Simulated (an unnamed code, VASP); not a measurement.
# One calculation of TlBr, two programs

The input INCAR:

```
  ALGO = Normal
  EDIFF = 1E-6
  ENCUT = 520
  GGA = RE
  ISIF = 2
  ISMEAR = 0
  LASPH = T
  LCHARG = F
  LREAL = F
  LWAVE = F
  NBANDS = 17
  NELM = 100
  PREC = Accurate
  SIGMA = 0.1
```

Contents of KPOINTS:

```
k-points
0
Gamma
  4 4 4
```

Contents of POSCAR:

```
TlBr
1.0
    0.0000000000      3.5316084056      3.5316084056
    3.5316084056      0.0000000000      3.5316084056
    3.5316084056      3.5316084056      0.0000000000
Tl Br
1 1
Direct
    0.0000000000      0.0000000000      0.0000000000
    0.5000000000      0.5000000000      0.5000000000
```

Input for the unnamed code:

```yaml
crystal:
  lattice:
    - [0.0, 3.5316084056, 3.5316084056]
    - [3.5316084056, 0.0, 3.5316084056]
    - [3.5316084056, 3.5316084056, 0.0]
  atoms:
    - { symbol: Tl, position: [0.0, 0.0, 0.0] }
    - { symbol: Br, position: [0.5, 0.5, 0.5] }
basis:
  ecutrho_ratio: 4
kpoints:
  mp_grid: { grid: [4, 4, 4] }
hamiltonian:
  xc: revpbe
  pseudopotentials: { kind: nc }
scf:
  occupations: { method: gaussian }
  max_iter: 80
  convergence: { dr2_threshold: "1e-6 eV" }
output:
  forces: true
  stress: true
  eigenvalues: true
```

Alike in both runs: task single point; functional revPBE; k mesh 4 × 4 × 4; no spin polarisation.

```csv
,VASP,unnamed code
version,VASP 6.6.1,unnamed code
potentials or method,"VASP PAW PBE potentials, release 64 (Tl_d, Br)","scalar-relativistic, plane waves, norm-conserving potentials"
plane-wave cutoff (eV),520,820
occupations,"gaussian, width 0.1 eV",gaussian
valence electrons in the cell,20,20
```

|  | VASP | unnamed code | unnamed code less VASP |
| --- | --- | --- | --- |
| gap on the k mesh at the Fermi level (eV) | 2.79 | 2.79 | 0.000 |
| least direct gap on the mesh (eV) | 2.79 | 2.79 | 0.000 |
| pressure (GPa) | -0.5 | -0.5 | +0.02 |

The unnamed code warned: «force_scf_threshold_loose».

Caveats: the PAW data sets were made with another functional, which shifts forces and pressure a little (VASP); spin-orbit coupling is left out, which as a rule narrows the gap of such compounds by several tenths of an eV. As with any semilocal functional, this revPBE gap is likely too small. A k mesh can miss the band edges.

Cost of the runs:

- unnamed code: 4.9 s of wall time on 1 thread (processor not recorded), started by `dft run input.yaml --threads 1 --pin off --max-ram 1331MiB --backend cpu --events-out ev --progress --plain --runs-dir out`.

Each time is that of a single run on a host shared with other jobs, which can slow it. A time includes anything else that the run computed. The unnamed code was a development build. These times show the scale of the cost.
